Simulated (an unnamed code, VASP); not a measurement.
**HfO2: VASP beside the unnamed code**

Wanted: the spread between two codes on one cell, functional and k mesh. The cell is taken from a series of runs on this material, whose earlier steps may have relaxed, scaled, displaced or heated it; both programs get it as it stands.

Method: plane waves, with VASP 6.6.1 beside it; PBEsol, in the unnamed code.

## 1. Set-up

It takes space group Fm-3m (No. 225, cubic). Conventional cell: a = 4.982 Å, b = 4.982 Å, c = 4.982 Å, α = 90.00°, β = 90.00°, γ = 90.00°. Hf has 8 O at 2.16 Å nearest. Nearest to O lie 4 Hf at 2.16 Å. Farther neighbours and most contacts between anions are not listed.

## 2. The unnamed code: single point, PBEsol

The unnamed code runs on its PAW soft_1 files.

A single point takes one fixed geometry, so differences don't come from the geometry; what else differs is listed under the comparison.

input.yaml reads:

```yaml
crystal:
  lattice:
    - [0.0, 2.490751109, 2.490751109]
    - [2.490751109, 0.0, 2.490751109]
    - [2.490751109, 2.490751109, 0.0]
  atoms:
    - { symbol: Hf, position: [0.0, 0.0, 0.0] }
    - { symbol: O, position: [0.75, 0.75, 0.75] }
    - { symbol: O, position: [0.25, 0.25, 0.25] }
kpoints:
  mp_grid: { grid: [6, 6, 6] }
scf:
  occupations: { method: fixed }
hamiltonian:
  xc: pbesol
  pseudopotentials:
    kind: paw
    frozen_core: stored
    paw: { folder: soft_1 }
    xc_functional: pbe
output:
  forces: false
  stress: false
  efg: { quadrupole_moments_barn: { Hf: 3.365, O: -0.02558 } }
  write_density: true
  write_potential: true
  elf: true
  volumetric_format: npy
```

The run is started by

```console
$ dft run input.yaml --threads 4 --pin off --max-ram 8192MiB --backend cpu --events-out ev --progress --plain --runs-dir out
```

Numbers of over 12 decimals in the logs are rounded to 6 here.

The log of the run:

```text
Hf: output.efg is read without spin–orbit coupling, which moves field gradients at and beside such atoms by some per cent and up to a factor of two; PAW files take it under magnetization.noncollinear and magnetization.spin_orbit
Engine: dft, aarch64-unknown-linux-gnu
Pseudopotentials: kind: paw
Pseudopotential: Hf, paw, valence charge 26, recommended cutoff 420 eV (normal), soft_1/Hf.paw
Pseudopotential: O, paw, valence charge 6, recommended cutoff 420 eV (normal), soft_1/O.paw
Functional definition: PBEsol
  exchange = pbesol_x
  correlation = pbesol_c
Crystal: 3 atoms, lattice volume = 30.904 Å³
Basis set: ecut = 420 eV, 609 PW (Γ)
Bands: 23, of which v1, the nominal top of the filled ones, is band 19 counted from 1 (18 counted from 0)
Symmetry: 48 space group operations
Space group: Fm-3m (ITA 225), of the structure as read, at distance tolerance 3.1e-5 Å
k-points: 16 of 216
Non-local potential: Hf, projectors of the file, l = 0: 3, l = 1: 2, l = 2: 2, l = 3: 3
Non-local potential: O, projectors of the file, l = 0: 2, l = 1: 2, l = 2: 1
PAW form: soft (Blöchl's): semilocal exchange-correlation on the pseudo side does not see the compensation charge
PAW frozen core: Hf, as the file was generated: the input asks for it (`frozen_core: stored`)
PAW frozen core: O, as the file was generated: the input asks for it (`frozen_core: stored`)
PAW one-centre angular grid: Hf, 590 points (default); XC on 64 Gauss nodes
PAW one-centre angular grid: O, 110 points (default); XC on 64 Gauss nodes
Initial density: superposition of atomic densities (chi_scale 0.1, normalization cell, long waves kept (reshape's long-wave potential 0.00 eV rms))
Initial wavefunctions: pseudopotential atomic-orbital guess
Functional: x = pbesol(κ = 0.804, μ = 0.123457), c = pbesol(β = 0.046)
SCF iter   1: F=—  HF=-16726.394180 eV  |F-HF|=—  |Δ(HF+E_count)|=         —  Δρ=9.04e-2  dr2=1.88e0  ethr=3.10e-3  ⟨swp⟩=3.9  Hψ=1229  notcnv=0  defer=26
preconditioner: auto → none  [insulator: Δε(μ)=3.187 eV  Ē_g=19.458 eV  n_scr=14 (ndim 8)  ℏωp=40.1 eV  f_vac=0.000  ε∞_Penn≈5.2]
SCF iter   2: F=—  HF=-16725.879189 eV  |F-HF|=—  |Δ(HF+E_count)|=   5.15e-1  Δρ=3.56e-2  dr2=3.19e-1  ethr=3.10e-3  ⟨swp⟩=2.2  Hψ=861  notcnv=0  defer=26
SCF iter   3: F=—  HF=-16725.826940 eV  |F-HF|=—  |Δ(HF+E_count)|=   5.22e-2  Δρ=2.62e-2  dr2=1.15e-1  ethr=8.41e-4  ⟨swp⟩=2.1  Hψ=641  notcnv=0  defer=32
SCF iter   4: F=—  HF=-16725.806276 eV  |F-HF|=—  |Δ(HF+E_count)|=   2.07e-2  Δρ=5.67e-3  dr2=4.81e-3  ethr=3.03e-4  ⟨swp⟩=2.6  Hψ=737  notcnv=0  defer=32
SCF iter   5: F=—  HF=-16725.809151 eV  |F-HF|=—  |Δ(HF+E_count)|=   2.88e-3  Δρ=2.65e-3  dr2=7.34e-4  ethr=1.27e-5  ⟨swp⟩=2.1  Hψ=745  notcnv=0  defer=32
SCF iter   6: F=—  HF=-16725.809407 eV  |F-HF|=—  |Δ(HF+E_count)|=   2.56e-4  Δρ=2.22e-4  dr2=4.89e-6  ethr=1.93e-6  ⟨swp⟩=2.0  Hψ=608  notcnv=0  defer=32
SCF iter   7: F=—  HF=-16725.809404 eV  |F-HF|=—  |Δ(HF+E_count)|=   2.83e-6  Δρ=1.79e-5  dr2=7.15e-8  ethr=2.63e-10  ⟨swp⟩=5.6  Hψ=1970  notcnv=0
SCF iter   8: F=-16725.809404 eV  HF=-16725.809404 eV  |F-HF|=2.36e-10  |Δ(HF+E_count)|=   2.28e-8  Δρ=2.14e-6  dr2=6.69e-10  ethr=1.88e-10  ⟨swp⟩=2.1  Hψ=1185  notcnv=0
SCF 1 converged in 8 iterations: F = -16725.809404 eV  dr2 = 6.69e-10
  greatest PAW one-centre occupation: 0.999 electrons in one spin orbital (limit 2), on the Hf atom at site 0 (counted from 0), in its partial waves of l = 3
SCF converged after 8 iterations
Free energy (F): -16725.809404 eV
Harris-Foulkes:  -16725.809404 eV  (|F-HF|=2.36e-10)
Internal energy: -16725.809404 eV  (E = F + TS)
E sigma→0 (E₀):  -16725.809404 eV
Fermi energy:    15.719053 eV
--- Per-component energies (eV) ---
  E_band       = 44.073508
  E_kinetic    = 746.383787
  E_local      = -6815.414971  (includes V_loc(G=0)·N_el)
  E_nonlocal   = 169.875419
  E_hartree    = 3268.011969
  E_xc         = -407.080897
  E_vxc        = -437.670738  (∫ρ·V_xc dr)
  E_paw        = -7894.277914  (= ΣΔE_a)
  E_vpaw       = -155.124866  (= ΣTr[D̂ρ^β])
  E_aug_tail   = 0.001497  (compensation charges beyond the density's cutoff)
  E_ewald      = -5793.308294
  E_smearing   = -0.000000  (= −TS)
  E_closure    = 0.000000  (closes the sum)
  Σ components = -16725.809404   (vs F -16725.809404, Δ=0.00e0)
--- PAW observables at the nuclei: V_zz in 10²¹ V/m², potentials from the cell's mean, atoms counted from 1 ---
  atom   1  Hf V_zz =    +0.000000   η = 0.0000   by run symmetry: forbidden   C_q = +0.0000 MHz
            electrostatic potential = -14186.719664 V   contact ρ = none
  atom   2  O  V_zz =    -0.000000   η = 0.0000   by run symmetry: forbidden   C_q = +0.0000 MHz
            electrostatic potential = -632.436120 V   contact ρ = none
  atom   3  O  V_zz =    -0.000000   η = 0.0000   by run symmetry: forbidden   C_q = +0.0000 MHz
            electrostatic potential = -632.436120 V   contact ρ = none
--- Band table (eV; the first three rows and the last of 16) ---
  k-point 0: bands = [... 15 lower, 9.9130, 15.0630, 15.0630, 15.0630, 19.5948, 19.5948, 21.7138, 26.7939]
  k-point 1: bands = [... 15 lower, 10.7385, 14.2916, 14.5549, 14.5549, 20.1123, 20.1123, 22.6428, 25.6116]
  k-point 2: bands = [... 15 lower, 12.2123, 13.0520, 13.9290, 13.9290, 20.5127, 20.5127, 22.7694, 25.6101]
  k-point 15: bands = [... 15 lower, 12.5126, 13.4687, 14.1151, 15.5510, 20.2305, 21.2303, 22.9469, 23.6086]
```

It took 1 s on 4 threads of Arm Neoverse V1, shared host; peak memory 0.29 GiB.

## 3. VASP: single point, PBEsol

The same cell, functional and mesh now go to VASP, with its own data sets.

Lines of VASP's logs that name or quote its potential files are left out.

INCAR reads:

```
SYSTEM = HfO2
PREC = Accurate
ENCUT = 520
EDIFF = 1E-06
NELM = 120
ISMEAR = 0
SIGMA = 0.01
LREAL = .FALSE.
ALGO = Normal
GGA = PS
NBANDS = 17
LASPH = .TRUE.
LORBIT = 11
LWAVE = .FALSE.
LCHARG = .FALSE.
ISIF = 2
GGA_COMPAT = .FALSE.
EFERMI = MIDGAP
```

POSCAR reads:

```
HfO2
1.0
    0.0000000000      2.4907511090      2.4907511090
    2.4907511090      0.0000000000      2.4907511090
    2.4907511090      2.4907511090      0.0000000000
Hf O
1 2
Direct
    0.0000000000      0.0000000000      0.0000000000
    0.7500000000      0.7500000000      0.7500000000
    0.2500000000      0.2500000000      0.2500000000
```

KPOINTS reads:

```
Automatic mesh
0
Gamma
6 6 6
0 0 0
```

Potentials, in the order of the species: Hf_pv and O (PBE family, release 64).

The run is started by

```console
$ mpirun -np 1 vasp_std
```

The log of the run:

```text
[banner, memory and clock lines left out]
running    1 mpi-ranks, on    1 nodes
 distrk:  each k-point on    1 cores,    1 groups
 distr:  one band on    1 cores,    1 groups

 POSCAR found type information on POSCAR HfO
 POSCAR found :  2 types and       3 ions
|                                                                             |
|               ----> ADVICE to this user running VASP <----                  |
|                                                                             |
|     You enforced a specific xc type in the INCAR file but a different       |
|     [... a line on the potential file left out ...]
|     I HOPE YOU KNOW WHAT YOU ARE DOING!                                     |
|                                                                             |

 LDA part: xc-table for (Slater+PW92), standard interpolation
 POSCAR, INCAR and KPOINTS ok, starting setup
 FFT: planning ... GRIDC
 FFT: planning ... GRID_SOFT
 FFT: planning ... GRID
 WAVECAR not read
 entering main loop
       N       E                     dE             d eps       ncg     rms          rms(c)
DAV:   1     0.932123490765E+02    0.93212E+02   -0.12878E+04   544   0.129E+03
DAV:   2    -0.331241997583E+02   -0.12634E+03   -0.12436E+03   723   0.310E+02
DAV:   3    -0.367798283179E+02   -0.36556E+01   -0.36478E+01   625   0.457E+01
DAV:   4    -0.368021800765E+02   -0.22352E-01   -0.22347E-01   696   0.387E+00
DAV:   5    -0.368023186990E+02   -0.13862E-03   -0.13862E-03   665   0.288E-01    0.550E+01
DAV:   6    -0.317688390555E+02    0.50335E+01   -0.19938E+01   567   0.326E+01    0.458E+01
DAV:   7    -0.316613188793E+02    0.10752E+00   -0.64988E-01   635   0.692E+00    0.295E+01
DAV:   8    -0.316334851180E+02    0.27834E-01   -0.17272E-01   566   0.406E+00    0.715E+00
DAV:   9    -0.316211869651E+02    0.12298E-01   -0.40060E-02   571   0.172E+00    0.236E+00
DAV:  10    -0.316210093307E+02    0.17763E-03   -0.28680E-03   670   0.423E-01    0.987E-02
DAV:  11    -0.316210059439E+02    0.33868E-05   -0.14600E-04   594   0.103E-01    0.134E-01
DAV:  12    -0.316210092863E+02   -0.33423E-05   -0.21325E-05   587   0.341E-02    0.323E-02
DAV:  13    -0.316210097278E+02   -0.44153E-06   -0.73736E-07   504   0.751E-03
   1 F= -.31621010E+02 E0= -.31621010E+02  d E =0.000000E+00
```

From OUTCAR (step 3):

```text
ion  position               nearest neighbor table
   1  0.000  0.000  0.000-   2 2.16   2 2.16   2 2.16   2 2.16   3 2.16   3 2.16   3 2.16   3 2.16

  LATTYP: Found a face centered cubic cell.
 ALAT       =     4.9815022180

 Subroutine GETGRP returns: Found 48 space group operations
 (whereof 48 operations were pure point group operations)

The static configuration has the point symmetry O_h .

 Found     16 irreducible k-points:

   k-points           NKPTS =     16   k-points in BZ     NKDIM =     16   number of bands    NBANDS=     17

   dimension x,y,z NGX =    28 NGY =   28 NGZ =   28
   dimension x,y,z NGXF=    56 NGYF=   56 NGZF=   56

   ENCUT  =  520.0 eV  38.22 Ry    6.18 a.u.   6.55  6.55  6.55*2*pi/ulx,y,z

   NELECT =      22.0000    total number of electrons

 k-points in reciprocal lattice and weights: Automatic mesh
   0.00000000  0.00000000  0.00000000       0.005
   0.16666667  0.00000000  0.00000000       0.037
   0.33333333  0.00000000  0.00000000       0.037
   0.50000000  0.00000000  0.00000000       0.019
   0.16666667  0.16666667  0.00000000       0.028
   0.33333333  0.16666667  0.00000000       0.111
   0.50000000  0.16666667  0.00000000       0.111
  -0.33333333  0.16666667  0.00000000       0.111
  -0.16666667  0.16666667  0.00000000       0.056
[...]
-0.33333333  0.33333333  0.16666667       0.111
  -0.33333333  0.50000000  0.16666667       0.056

 average (electrostatic) potential at core
       1 -36.3573       2 -69.1718       3 -69.1718

 E-fermi :   6.4974

 k-point     1 :       0.0000    0.0000    0.0000
  band No.  band energies     occupation
    ...
      7      -1.1435      2.00000
      8      -1.1435      2.00000
      9       3.9513      2.00000
     10       3.9513      2.00000
     11       3.9513      2.00000
     12       8.4903      0.00000
     13       8.4903      0.00000
     14      10.6610      0.00000
     15      15.6930      0.00000
     16      15.6930      0.00000
    ...

 k-point     2 :       0.1667    0.0000    0.0000
  band No.  band energies     occupation
    ...
      7      -0.8655      2.00000
      8      -0.3558      2.00000
      9       3.1866      2.00000
     10       3.4483      2.00000
     11       3.4483      2.00000
     12       9.0110      0.00000
     13       9.0110      0.00000
     14      11.5925      0.00000
     15      14.5103      0.00000
     16      15.2012      0.00000
    ...

 k-point     3 :       0.3333    0.0000    0.0000
  band No.  band energies     occupation
    ...
      7      -0.3078      2.00000
      8       1.0860      2.00000
      9       1.9761      2.00000
     10       2.8227      2.00000
     11       2.8227      2.00000
     12       9.4148      0.00000
     13       9.4148      0.00000
     14      11.6832      0.00000
     15      14.5405      0.00000
     16      14.6297      0.00000
    ...

  Total        1.2807786      1.2807786      1.2807786      0.0000000     -0.0000000      0.0000000
  in kB       66.3993231     66.3993231     66.3993231      0.0000000     -0.0000000      0.0000000
  external PRESSURE =      66.3993231 kB  Pullay stress =       0.0000000 kB

  energy-cutoff  :      520.00
  volume of cell :       30.90
      direct lattice vectors                 reciprocal lattice vectors
     0.000000000  2.490751109  2.490751109    -0.200742659  0.200742659  0.200742659
     2.490751109  0.000000000  2.490751109     0.200742659 -0.200742659  0.200742659
     2.490751109  2.490751109  0.000000000     0.200742659  0.200742659 -0.200742659

 POSITION                                       TOTAL-FORCE (eV/Angst)
 -----------------------------------------------------------------------------------
      0.00000      0.00000      0.00000        -0.000000      0.000000      0.000000
      3.73613      3.73613      3.73613         0.000000     -0.000000     -0.000000
      1.24538      1.24538      1.24538         0.000000      0.000000      0.000000
 -----------------------------------------------------------------------------------
    total drift:                                0.000000      0.000000      0.000000

  FREE ENERGIE OF THE ION-ELECTRON SYSTEM (eV)
  ---------------------------------------------------
  free  energy   TOTEN  =       -31.6210097278 eV

  energy  without entropy=      -31.6210097278  energy(sigma->0) =      -31.62100973

 total charge
# of ion       s       p       d       tot
------------------------------------------
    1        0.310   6.651   1.470   8.432
    2        1.559   3.565   0.000   5.124
    3        1.559   3.565   0.000   5.124
--------------------------------------------------
tot          3.428  13.780   1.470  18.679

[... 3 further parts left out ...]
```

The run ends at a pressure of 6.64 GPa.

## 4. Side by side

Known differences besides the potentials themselves: fixed occupations in the unnamed code, narrow Gaussian smearing in VASP; the data sets hold 38 valence electrons in the unnamed code (on its PAW soft_1 files) and 22 in VASP; the cutoff is 420 eV in the unnamed code and 520 eV in VASP. Total energies have different zeros and are not compared.

Both answers:

```
              quantity  unnamed  VASP  difference
gap on the k mesh (eV)   3.771  3.806      -0.035
```

A gap on the mesh is an upper bound, since the band edges may lie between its points; neither run holds spin-orbit coupling, which can move the band edges of a compound of Hf.

## 5. Results

* difference in gap on the k mesh (single point, PBEsol): -0.035 eV

The difference in gap on the k mesh is -0.035 eV (single point, PBEsol), within the 0.08 eV picked in this series as the mark of a large difference. The data sets hold unlike numbers of valence electrons (38 in the unnamed code and 22 in VASP), so part of the differences may come from the potentials. Such differences can come from data sets, numerical settings and the points named under the comparisons, not from the functional's error against experiment.

[Lines on the potential files, build, host, timing and source positions are cut from VASP's logs without a mark.]

[Logs are printed without paths, hosts, clocks, repeated set-up lines and the standing remarks that a program may print on its own settings, such as how far it seeks lower states.]

[Hosts, paths, dates, database ids (printed as entryN), source tags and the programs' standing remarks are cut or masked in the printed files.]

[VASP runs that did not converge can be left out without a line of their own.]
